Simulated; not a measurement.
Density of states of a Ge₈Se₁₃ cell (a crystal with Se atoms taken out, relaxed), per eV and atom, broadened by Gaussian smearing of width 0.1 eV and averaged over bins of 0.3 eV, from 8 eV under the Fermi level at most up to where the solved bands end.

Theory: DFT PBE, scalar-relativistic, plane waves, PAW.

Cutoff 420 eV; k points 4×4×4 on the computed 21-atom cell (Γ-centred); Gaussian smearing, width 0.02 eV; no spin polarisation.

```yaml
crystal:
  lattice:
    - [6.20544, -5.56854, 0.24018]
    - [-6.20507, -5.56816, 0.24008]
    - [-0.00008, 0.38198, -9.07029]
  atoms:
    - { symbol: Ge, position: [0.97713, 0.46467, 0.97533] }
    - { symbol: Ge, position: [0.47772, 0.47875, 0.48639] }
    - { symbol: Ge, position: [0.50580, 0.01114, 0.01276] }
    - { symbol: Ge, position: [0.96950, 0.96235, 0.46138] }
    - { symbol: Ge, position: [0.28880, 0.28186, 0.28716] }
    - { symbol: Ge, position: [0.78689, 0.27436, 0.77320] }
    - { symbol: Ge, position: [0.77245, 0.77377, 0.26220] }
    - { symbol: Ge, position: [0.24054, 0.74533, 0.73568] }
    - { symbol: Se, position: [0.24044, 0.01082, 0.37415] }
    - { symbol: Se, position: [0.74769, 0.01454, 0.88055] }
    - { symbol: Se, position: [0.73394, 0.51744, 0.37416] }
    - { symbol: Se, position: [0.23696, 0.50342, 0.86809] }
    - { symbol: Se, position: [0.99456, 0.22190, 0.60438] }
    - { symbol: Se, position: [0.53311, 0.26382, 0.15112] }
    - { symbol: Se, position: [0.47769, 0.74571, 0.59856] }
    - { symbol: Se, position: [0.97665, 0.73478, 0.08710] }
    - { symbol: Se, position: [0.25428, 0.99681, 0.87426] }
    - { symbol: Se, position: [0.02913, 0.25725, 0.14453] }
    - { symbol: Se, position: [0.51685, 0.27401, 0.66082] }
    - { symbol: Se, position: [0.50533, 0.77446, 0.15056] }
    - { symbol: Se, position: [0.98813, 0.71757, 0.59673] }
```

```csv
E − E_F (eV),total,Se 4p,Ge 4p,Ge 4s,Se 4s
-7.90,0.217,0.065,0.016,0.101,0.034
-7.60,0.239,0.070,0.019,0.108,0.040
-7.30,0.256,0.076,0.020,0.113,0.046
-7.00,0.294,0.091,0.024,0.126,0.051
-6.70,0.144,0.045,0.012,0.060,0.027
-6.40,0.107,0.033,0.008,0.044,0.021
-6.10,0.026,0.008,0.002,0.010,0.006
-5.80,0.001,0.000,0.000,0.000,0.000
-5.50,0.000,0.000,0.000,0.000,0.000
-5.20,0.014,0.008,0.005,0.000,0.000
-4.90,0.259,0.152,0.095,0.004,0.005
-4.60,0.668,0.390,0.246,0.009,0.015
-4.30,0.614,0.366,0.218,0.009,0.015
-4.00,0.575,0.357,0.184,0.012,0.016
-3.70,0.618,0.396,0.185,0.012,0.019
-3.40,0.812,0.526,0.237,0.014,0.026
-3.10,0.696,0.475,0.182,0.010,0.022
-2.80,0.779,0.573,0.167,0.010,0.020
-2.50,0.958,0.710,0.199,0.011,0.028
-2.20,0.657,0.487,0.135,0.008,0.020
-1.90,0.570,0.467,0.075,0.008,0.014
-1.60,0.716,0.613,0.068,0.012,0.013
-1.30,1.005,0.895,0.069,0.016,0.013
-1.00,0.841,0.768,0.041,0.013,0.008
-0.70,0.695,0.627,0.040,0.011,0.007
-0.40,0.306,0.264,0.023,0.007,0.005
-0.10,0.011,0.009,0.001,0.000,0.000
0.20,0.075,0.043,0.009,0.020,0.001
0.50,0.365,0.211,0.042,0.100,0.005
0.80,0.335,0.195,0.034,0.095,0.005
1.10,0.176,0.103,0.017,0.049,0.003
1.40,0.194,0.108,0.022,0.049,0.006
1.70,0.436,0.228,0.078,0.094,0.014
```

The columns after the total are the largest Löwdin projections on the valence shells of the potentials, so they needn't add up, and the weight of a shell that a potential lacks goes to other orbitals. The cell has a gap on the mesh of 0.48 eV.

Cost: 2 runs of about 38 core-minutes in all (earlier runs that led there not counted), on Arm Neoverse V1 (shared hosts).